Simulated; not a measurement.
The calculation used DFT PBE, scalar-relativistic, plane waves, PAW. Settings: cutoff 420 eV, Γ-centred meshes spaced at most about 0.3 Å⁻¹, and about 0.25 Å⁻¹ or finer for metals (2π included), Gaussian smearing. No spin polarisation.

All energies are static (0 K, no zero-point motion).

Two relaxed structures of SrCd:

A.

```
CELL_PARAMETERS angstrom
4.07215 0.00000 0.00000
0.00000 4.07215 0.00000
0.00000 0.00000 4.07215
ATOMIC_POSITIONS crystal
Sr 0.50000 0.50000 0.50000
Cd 0.00000 0.00000 0.00000
```

B.

```
CELL_PARAMETERS angstrom
2.29988 -6.27404 0.00000
2.29988 6.27404 0.00000
0.00000 0.00000 5.01264
ATOMIC_POSITIONS crystal
Sr 0.85489 0.14511 0.75000
Sr 0.14511 0.85489 0.25000
Cd 0.56919 0.43082 0.75000
Cd 0.43082 0.56919 0.25000
```

Question: Which is lower in energy, and by how much?

Answer: A is lower, by 29 meV/atom. A has the caesium chloride type, space group Pm-3m (No. 221), 33.8 Å³/atom and no gap on its mesh; B has the CrB type, space group Cmcm (No. 63), 36.2 Å³/atom and no gap. Counting all near atoms (those within 1.25 times the shortest distance at each site; a plus sign parts nearer from farther groups), A has Sr 8+6, Cd 8+6 and B has Sr 7+4, Cd 2+7. The denser one is the lower, and pressure would at first widen the difference. Origin: A, reached from a cell as deposited in COD, among other starts; B, invented.

For metals, differences of a few meV/atom aren't resolved. Cells relaxed within their symmetry can be saddle points.
